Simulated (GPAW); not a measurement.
The system is ZrTiN2.

```
Zr Ti N
1.0
     1.57391    0.90870    5.11815
    -1.57391    0.90870    5.11815
     0.00000   -1.81740    5.11815
Zr Ti N
1 1 2
Direct
  0.50000 0.50000 0.50000
  0.00000 0.00000 0.00000
  0.25633 0.25633 0.25633
  0.74367 0.74367 0.74367
```

The cell comes from a database or a generator and needn't be the stable form of this composition.

Program: GPAW 26.7.0. Alike in all runs: no spin polarisation; cell as given; smearing fermi-dirac 0.05 eV.

**Question.** Order these runs on this cell by their pressure, lowest first.
A. level PBEsol; potentials or basis PAW data sets generated in the run's folder for this functional, pw; k mesh 10 × 10 × 10; cutoff (eV) 800; maxiter 150
B. level LDA; potentials or basis the program's PAW data sets (release 1.2.1) made for this functional, pw; k mesh 8 × 8 × 8; cutoff (eV) 600; maxiter 120; convergence default
C. level LDA; potentials or basis the program's PAW data sets (release 1.2.1) made for this functional, pw; k mesh 7 × 7 × 7; cutoff (eV) 800; maxiter 150; band path GLB1,BZGX,QFP1Z,LP; band points 60

**Answer.** B (-23.6 GPa), C (-17.1 GPa), A (-11.3 GPa).

Caveats: the cutoff is short for stress and forces, so pressures can be off by a GPa or more (some runs); so large a pressure means that the cell lies far from this level's equilibrium, or that cutoff or potentials fall short (some runs).

Not every run made on this cell is shown here.

Wall-clock times with 4 atoms in the input: LDA single point, 1.7 min; LDA band structure, 4 min; PBEsol single point, 6 min. They ran on one thread of Arm Neoverse V2. The times give a sense of scale, and aren't a controlled comparison. The hosts were shared with other jobs, which can slow a run.
